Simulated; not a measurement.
W in its lowest state found on the top face of a (111) slab of HfN (Fm-3m (No. 225)), 7 planes, outer planes N (top) and N (bottom); 1 a cell of 35.34 Å², its atoms last:

```yaml
crystal:
  lattice:
    - [6.38781, 0.00000, 0.00000]
    - [-3.19391, 5.53201, 0.00000]
    - [0.00000, 0.00000, 26.82344]
  atoms:
    - { symbol: N, position: [0.16667, 0.33333, 0.31689] }
    - { symbol: N, position: [0.16667, 0.83333, 0.31689] }
    - { symbol: N, position: [0.66667, 0.33333, 0.31689] }
    - { symbol: N, position: [0.66667, 0.83333, 0.31689] }
    - { symbol: Hf, position: [0.33333, 0.16667, 0.36550] }
    - { symbol: Hf, position: [0.33333, 0.66667, 0.36550] }
    - { symbol: Hf, position: [0.83333, 0.16667, 0.36550] }
    - { symbol: Hf, position: [0.83333, 0.66667, 0.36550] }
    - { symbol: N, position: [0.50000, 0.50000, 0.41411] }
    - { symbol: N, position: [0.50000, 0.00000, 0.41411] }
    - { symbol: N, position: [0.00000, 0.50000, 0.41411] }
    - { symbol: N, position: [0.00000, 0.00000, 0.41411] }
    - { symbol: Hf, position: [0.66616, 0.33233, 0.46341] }
    - { symbol: Hf, position: [0.66616, 0.83384, 0.46341] }
    - { symbol: Hf, position: [0.16667, 0.33333, 0.46360] }
    - { symbol: Hf, position: [0.16767, 0.83384, 0.46341] }
    - { symbol: N, position: [0.83333, 0.66667, 0.50964] }
    - { symbol: N, position: [0.82689, 0.16345, 0.51182] }
    - { symbol: N, position: [0.33655, 0.67311, 0.51182] }
    - { symbol: N, position: [0.33655, 0.16345, 0.51182] }
    - { symbol: Hf, position: [0.00511, 0.49489, 0.56178] }
    - { symbol: Hf, position: [0.00511, 0.01022, 0.56178] }
    - { symbol: Hf, position: [0.48978, 0.49489, 0.56178] }
    - { symbol: Hf, position: [0.50000, 0.00000, 0.57089] }
    - { symbol: N, position: [0.15682, 0.82841, 0.61030] }
    - { symbol: N, position: [0.16667, 0.33333, 0.59780] }
    - { symbol: N, position: [0.67159, 0.82841, 0.61030] }
    - { symbol: N, position: [0.67159, 0.34318, 0.61030] }
    - { symbol: W, position: [0.83333, 0.66667, 0.63650] }
```

The calculation used DFT PBE+D3(BJ), scalar-relativistic, plane waves, PAW. Cutoff 420 eV; k points 6×6×1 on the computed 29-atom cell (Γ-centred); Gaussian smearing, width 0.10 eV; collinear spin. A dipole correction removes the field between periodic images along c.

The clean top face has a work function of 6.11 eV. Adsorption changes the slab's dipole along +c by Δp = +0.4205 e·Å a cell (+2.02 D an adsorbate).

(1) What change of work function does the Helmholtz equation give?

(2) How does that compare with the calculation?

(3) What does the sign say about the electrons?

Spin-orbit coupling is left out, which matters for the bands of heavy elements. An atom lies near a switch of its D3 coefficient C6 between reference coordination numbers, so the dispersion energy changes steeply there and can make or shift the minimum.

Results:

(1) A sheet of dipoles makes a step in an electron's potential energy of −e·Δp/(ε0·A), and e/ε0 = 180.95 eV·Å for Δp in e·Å: −180.95 × (0.4205)/35.34 = -2.15 eV. This is the change of φ(top) − φ(bottom). If the bottom face is unmoved, φ(top) becomes 3.96 eV.

(2) φ(top) changes by -2.08 eV and φ(bottom) by +0.08 eV, so their difference changes by -2.16 eV. The slab is thin enough for the adsorbate to shift the Fermi level against the bottom face too.

(3) The change of dipole points out of the surface, so the work function falls. Electrons move towards the slab, or their spill-out is pushed back. Δp also holds the adsorbate's own dipole and the moves of the surface atoms, so it isn't a charge transfer alone.

Cost: 3 runs of about 5.7 core-hours in all, on Intel Xeon Platinum 8375C (Ice Lake) (shared hosts).